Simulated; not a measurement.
# InRh (Pm-3m): further runs, part 2 of 2

The steps go on from the part before.

**4. Relaxation of cell and atoms, PBE, target pressure 5 GPa, at which the enthalpy is minimised**

Input file input.yaml:

```yaml
crystal:
  lattice:
    - [3.196, 0.0, 0.0]
    - [0.0, 3.196, 0.0]
    - [0.0, 0.0, 3.196]
  atoms:
    - { symbol: In, position: [0.5, 0.5, 0.5] }
    - { symbol: Rh, position: [0.0, 0.0, 0.0] }
hamiltonian:
  xc: pbe
  pseudopotentials: { kind: paw }
kpoints:
  mp_grid: { grid: [8, 8, 8] }
scf:
  occupations: { method: fermi_dirac, width: 0.05 }
output:
  forces: true
  stress: true
  eigenvalues: true
relax:
  f_tol: 0.01
  max_steps: 40
  cell: { stress_tol: 0.05, p_target: 5.0 }
```

Potentials or basis: built-in PAW.

Launch:

```console
> dft run input.yaml --threads 2 --pin off --max-ram 5632MiB --backend cpu --events-out ev --progress --plain --runs-dir out
```

Output:

```text
Warning: RAYON_NUM_THREADS=2 ignored (pool sized by the plan → 2); use --threads N
Engine: dft, aarch64-unknown-linux-gnu
Pseudopotentials: kind: paw
Pseudopotential: In, paw, valence charge 13, recommended cutoff 420 eV (normal), In.paw
Pseudopotential: Rh, paw, valence charge 17, recommended cutoff 420 eV (normal), Rh.paw
Functional definition: PBE
  parameter kappa = 0.804
  parameter beta = 0.06672455060314922
  exchange = pbe_x(kappa = kappa, mu = beta*pi^2/3)
  correlation = pbe_c(beta = beta)
Crystal: 2 atoms, lattice volume = 32.645 Å³
Basis set: ecut = 420 eV, 619 PW (Γ), exchange–correlation on 48×48×48 points (8 copies of the dense FFT grid, shifted against one another)
Bands: 19, of which v1, the nominal top of the filled ones, is band 15 counted from 1 (14 counted from 0)
Symmetry: 48 space group operations
Space group: Pm-3m (ITA 221), of the structure as read, at distance tolerance 3.2e-5 Å
k-points: 35 of 512
Non-local potential: In, projectors of the file, l = 0: 2, l = 1: 2, l = 2: 2, l = 3: 2
Non-local potential: Rh, projectors of the file, l = 0: 3, l = 1: 2, l = 2: 2, l = 3: 1
PAW form: soft (Blöchl's): semilocal exchange-correlation on the pseudo side does not see the compensation charge
PAW one-centre angular grid: In, 590 points (default); XC on 64 Gauss nodes
PAW one-centre angular grid: Rh, 590 points (default); XC on 64 Gauss nodes
Initial density: superposition of atomic densities (neutral atoms: chi_scale 0, normalization atom), corrected by the library's trained network
Initial wavefunctions: pseudopotential atomic-orbital guess
Functional: x = pbe(κ = 0.804, μ = 0.2195149727645171), c = pbe(β = 0.06672455060314922)
SCF iter   1: F=—  HF=-12001.512433 eV  |F-HF|=—  |Δ(HF+E_count)|=         —  Δρ=1.44e-3  dr2=4.24e-4  ethr=1.77e-3  ⟨swp⟩=5.8  Hψ=2924  notcnv=0
preconditioner: auto → none  [metal: Δε(μ)=0.048 eV  Ē_g=13.746 eV  σ=0.050 eV  W_gap=0.24  n_scr=6 (ndim 8)  ℏωp=30.5 eV  f_vac=0.000  D(μ)=1.39/eV (n_scr^D=6)  sad-step TF]
SCF iter   2: F=—  HF=-12001.513092 eV  |F-HF|=—  |Δ(HF+E_count)|=   6.59e-4  Δρ=8.42e-4  dr2=1.83e-4  ethr=1.41e-6  ⟨swp⟩=3.0  Hψ=1619  notcnv=0
SCF iter   3: F=—  HF=-12001.513162 eV  |F-HF|=—  |Δ(HF+E_count)|=   6.98e-5  Δρ=1.82e-4  dr2=8.22e-6  ethr=6.09e-7  ⟨swp⟩=2.1  Hψ=1024  notcnv=0
SCF iter   4: F=—  HF=-12001.513150 eV  |F-HF|=—  |Δ(HF+E_count)|=   1.15e-5  Δρ=3.63e-5  dr2=1.83e-7  ethr=2.74e-8  ⟨swp⟩=2.0  Hψ=922  notcnv=0
iter 5 did not close the SCF: its close was put off for the readings that it lacked (scf_convergence_deferred on its scf_iter line)
SCF iter   5: F=-12001.513150 eV  HF=-12001.513150 eV  |F-HF|=3.49e-9  |Δ(HF+E_count)|=   1.88e-8  Δρ=9.99e-6  dr2=1.28e-8  ethr=6.11e-10  ⟨swp⟩=2.3  Hψ=1124  notcnv=0
SCF iter   6: F=-12001.513150 eV  HF=-12001.513150 eV  |F-HF|=9.82e-11  |Δ(HF+E_count)|=   4.88e-9  Δρ=1.48e-6  dr2=3.77e-10  ethr=4.28e-11  ⟨swp⟩=2.1  Hψ=2162  notcnv=0
SCF 1 converged in 6 iterations: F = -12001.513150 eV  dr2 = 3.77e-10
relax step   1: F+E_penalty+E_count = -12001.51315013 eV  Δ(F+E_penalty+E_count) = +0.000e0 eV  max|allowed force component| = 3.688e-29 eV/Å  Δτ_max = 0.0000 Å  P = +6.340 GPa  Ω = 32.645 Å³  (6 SCF iters, dr2 threshold 1.00e-7 eV, accepted)
Crystal: 2 atoms, lattice volume = 33.268 Å³
Initial density: handed on by an earlier stage of this run
Initial wavefunctions: those handed on with the density
iter 1 solved again at ethr=2.76e-6 eV; its pass at ethr=3.10e-3 eV (dr2=8.28e-4 eV) is discarded
[... 22 lines left out ...]
Initial wavefunctions: pseudopotential atomic-orbital guess (no wavefunctions were taken with the density)
iter 1 solved again at ethr=6.01e-9 eV; its pass at ethr=3.10e-3 eV (dr2=1.80e-6 eV) is discarded
SCF iter   1: F=—  HF=-12001.522006 eV  |F-HF|=—  |Δ(HF+E_count)|=         —  Δρ=2.28e-5  dr2=3.14e-8  ethr=6.01e-9  ⟨swp⟩=4.0  Hψ=5126  notcnv=0
preconditioner: auto → none  [metal: Δε(μ)=0.046 eV  Ē_g=13.683 eV  σ=0.050 eV  W_gap=0.23  n_scr=6 (ndim 8)  ℏωp=30.4 eV  f_vac=0.000  D(μ)=1.40/eV (n_scr^D=18)]
SCF iter   2: F=—  HF=-12001.522003 eV  |F-HF|=—  |Δ(HF+E_count)|=   3.47e-6  Δρ=1.00e-5  dr2=5.56e-9  ethr=1.05e-10  ⟨swp⟩=2.1  Hψ=1099  notcnv=0
SCF iter   3: F=—  HF=-12001.522003 eV  |F-HF|=—  |Δ(HF+E_count)|=   4.29e-9  Δρ=2.29e-6  dr2=2.60e-10  ethr=1.85e-11  ⟨swp⟩=2.1  Hψ=1079  notcnv=0
iter 4 did not close the SCF: its close was put off for the readings that it lacked (scf_convergence_deferred on its scf_iter line)
SCF iter   4: F=-12001.522003 eV  HF=-12001.522003 eV  |F-HF|=7.28e-12  |Δ(HF+E_count)|=  3.86e-10  Δρ=3.50e-7  dr2=1.73e-11  ethr=1.00e-12  ⟨swp⟩=2.1  Hψ=1114  notcnv=0
iter 5 did not close the SCF: its close was put off for the readings that it lacked (scf_convergence_deferred on its scf_iter line)
SCF iter   5: F=-12001.522003 eV  HF=-12001.522003 eV  |F-HF|=0.00e0  |Δ(HF+E_count)|=  1.09e-11  Δρ=8.85e-8  dr2=8.21e-13  ethr=1.00e-12  ⟨swp⟩=1.0  Hψ=665  notcnv=0
iter 6 did not close the SCF: its close was put off for the readings that it lacked (scf_convergence_deferred on its scf_iter line)
SCF iter   6: F=-12001.522003 eV  HF=-12001.522003 eV  |F-HF|=3.64e-12  |Δ(HF+E_count)|=  3.64e-12  Δρ=4.46e-9  dr2=3.60e-15  ethr=1.00e-12  ⟨swp⟩=1.0  Hψ=665  notcnv=0
iter 7 did not close the SCF: its close was put off for the readings that it lacked (scf_convergence_deferred on its scf_iter line)
SCF iter   7: F=-12001.522003 eV  HF=-12001.522003 eV  |F-HF|=0.00e0  |Δ(HF+E_count)|=  1.82e-12  Δρ=7.34e-10  dr2=4.33e-17  ethr=1.00e-12  ⟨swp⟩=1.0  Hψ=665  notcnv=0
SCF iter   8: F=-12001.522003 eV  HF=-12001.522003 eV  |F-HF|=0.00e0  |Δ(HF+E_count)|=  1.82e-12  Δρ=1.28e-10  dr2=2.74e-18  ethr=1.00e-12  ⟨swp⟩=2.0  Hψ=1836  notcnv=0
SCF 4 converged in 8 iterations: F = -12001.522003 eV  dr2 = 2.74e-18
relax step   4: F+E_penalty+E_count = -12001.52200272 eV  Δ(F+E_penalty+E_count) = -1.728e-4 eV  max|allowed force component| = 1.157e-29 eV/Å  Δτ_max = 0.0000 Å  P = +4.967 GPa  Ω = 32.896 Å³  stress off target by 3.30e-2 GPa  SCF on the basis re-selected at this cell (its energy is not comparable with the rows above)  (8 SCF iters)
basis re-selected at this cell: Δ(F+E_penalty+E_count) = -1.728e-4 eV, ΔP = -0.004 GPa vs the last step (what re-selecting the basis moved, of the pressure what is left beyond the Pulay correction that the steps carried, after the strain that the cell walked since its last selection, with what the two solves' SCF thresholds leave and, on support functions, any second-order correction that the steps lacked; it is no measure of the basis error at this ecutwfc). This SCF's stress stands 3.30e-2 GPa from its target on what of the cell is left free (relax.cell.stress_tol is 5.00e-2 GPa) and its largest allowed force component is 1.16e-29 eV/Å (relax.f_tol is 1.00e-2 eV/Å): within both
SCF converged after 8 iterations
Free energy (F): -12001.522003 eV
Harris-Foulkes:  -12001.522003 eV  (|F-HF|=0.00e0)
Internal energy: -12001.511403 eV  (E = F + TS)
E sigma→0 (E₀):  -12001.516703 eV
Entropy (-TS):   -0.010599 eV (-5.300 meV/atom)
Fermi energy:    18.067808 eV
--- Per-component energies (eV) ---
  E_band       = -77.603629
  E_kinetic    = 822.973273
  E_local      = -2633.014650  (includes V_loc(G=0)·N_el)
  E_nonlocal   = 725.330623
  E_hartree    = 983.404355
  E_xc         = -438.419577
  E_vxc        = -379.697471  (∫ρ·V_xc dr)
  E_paw        = -7745.355115  (= ΣΔE_a)
  E_vpaw       = -580.005023  (= ΣTr[D̂ρ^β])
  E_aug_tail   = 0.000910  (compensation charges beyond the density's cutoff)
  E_ewald      = -3716.431222
  E_smearing   = -0.010599  (= −TS)
  E_closure    = 0.000000  (closes the sum)
  Σ components = -12001.522003   (vs F -12001.522003, Δ=0.00e0)
--- Forces (eV/Å), atoms counted from 1 ---
  atom   1  In    -0.00000000     0.00000000     0.00000000
  atom   2  Rh     0.00000000     0.00000000     0.00000000
  max |Σ_I F_I| component: 2.73e-29 eV/Å
--- Stress (GPa, compression-positive) ---
        4.966952       0.000000       0.000000
        0.000000       4.966952      -0.000000
        0.000000      -0.000000       4.966952
  P = ⅓ Tr σ = 4.9670 GPa (49.670 kbar)
--- Band table (eV; the first three rows and the last of 35) ---
  k-point 0: bands = ["-60.1038", "-28.0255", "-28.0255", "-28.0255", "3.0463", "3.0463", "3.5385", "3.5385", "3.5385", "7.6608", "14.6955", "14.6955", "16.8297", "16.8297", "16.8297", "22.6368", "22.6368", "22.6368", "28.9496"]
  k-point 1: bands = ["-60.1033", "-28.0352", "-28.0249", "-28.0249", "3.0576", "3.1083", "3.5209", "3.5209", "3.5445", "7.9266", "14.6953", "14.7217", "16.5639", "16.5639", "16.8135", "21.2613", "23.2280", "23.2280", "29.2325"]
  k-point 2: bands = ["-60.1020", "-28.0585", "-28.0233", "-28.0233", "3.0850", "3.2576", "3.4789", "3.4789", "3.5592", "8.7160", "14.5315", "14.6946", "16.0370", "16.0370", "16.7745", "19.2199", "24.7308", "24.7308", "28.8770"]
  k-point 34: bands = ["-60.0932", "-28.0783", "-28.0783", "-28.0783", "3.2273", "3.2273", "3.2273", "3.7982", "3.7982", "13.3139", "13.3139", "13.3139", "17.5924", "17.5924", "18.3284", "22.3272", "22.3272", "22.3272", "23.6902"]
--- Relaxed structure (3 steps of the walk, 2 accepted, 1 SCFs on fresh bases) ---
  F+E_penalty+E_count = -12001.52200272 eV   max|allowed force component| = 1.157e-29 eV/Å   (the final SCF, on the basis selected at the relaxed cell)
  cell:  # Å, volume = 32.8961 Å³
    - [3.2041653156568115, 1.2839532962581572e-34, 0.0]
    - [-6.419766481290786e-35, 3.2041653156568115, -3.209883240645393e-35]
    - [0.0, 0.0, 3.2041653156568115]
  atoms:
    - { symbol: In, position: [0.49999999999999994, 0.49999999999999994, 0.49999999999999994] }
    - { symbol: Rh, position: [-7.307563956637552e-47, -6.56538949229155e-48, -6.850841209347704e-48] }
```

It took 3 s on 2 threads of Arm Neoverse V2, shared host; peak memory 0.31 GiB.

What came out:

```
Free energy                                            : -12001.5220 eV
Relaxed volume                                         : 16.45 Å³/atom
Relaxed cell                                           : a = 3.204 Å, b = 3.204 Å, c = 3.204 Å, α = 90.00°, β = 90.00°, γ = 90.00°
Space group after relaxing (to 0.05 Å)                 : Pm-3m (No. 221)
Energy change on relaxing (the enthalpy is what falls) : -4.4 meV/atom
Ionic steps                                            : 3
Pressure after relaxing                                : 5.0 GPa
Band gap on the k mesh                                 : none (metal or under the smearing width)
```

Step by step:
| step | energy change (eV) | largest force (eV/Å) | volume (Å³) |
| --- | --- | --- | --- |
| 1 | 0.0000 | 0.0000 | 32.65 |
| 2 | -0.0087 | 0.0000 | 32.90 |
| 3 | -0.0089 | 0.0000 | 32.90 |

Final structure:
```
CELL_PARAMETERS angstrom
3.20417 0.00000 0.00000
0.00000 3.20417 0.00000
0.00000 0.00000 3.20417
ATOMIC_POSITIONS crystal
In 0.50000 0.50000 0.50000
Rh 0.00000 0.00000 0.00000
```

Levels at points of the mesh, in eV from the Fermi level:
| k point | band 12 | band 13 | band 14 | band 15 | band 16 | band 17 | band 18 | band 19 |
| --- | --- | --- | --- | --- | --- | --- | --- | --- |
| (0.00, 0.00, 0.00) | -3.37 | -1.24 | -1.24 | -1.24 | 4.57 | 4.57 | 4.57 | 10.88 |
| (0.00, 0.00, -0.50) | -3.37 | -2.62 | -2.62 | -1.35 | 0.03 | 10.07 | 10.70 | 10.70 |
| (0.00, -0.50, -0.50) | -2.32 | -2.32 | -1.80 | -1.80 | -0.53 | 2.87 | 3.59 | 9.94 |
| (-0.50, -0.50, -0.50) | -4.75 | -0.48 | -0.48 | 0.26 | 4.26 | 4.26 | 4.26 | 5.62 |

Caveat: the plane-wave basis is chosen anew once the cell has moved, so the energies of steps on either side of that aren't comparable.

**5. Summary**

```csv
cell,target pressure (GPa),gap on the mesh (eV),pressure (GPa)
relaxed,0,none,0.0
relaxed to 2 GPa,2,none,2.0
relaxed to 5 GPa,5,none,5.0
```

Alike in all rows: task relaxation of cell and atoms; level PBE; potentials or basis built-in PAW; no spin polarisation; k mesh 8 × 8 × 8; cutoff (eV) 420; smearing fermi-dirac 0.05 eV.

Caveats: the plane-wave basis is chosen anew once the cell has moved, so the energies of steps on either side of that aren't comparable.

Total energies depend on the potentials used, so only differences within one code and one set of settings carry meaning.
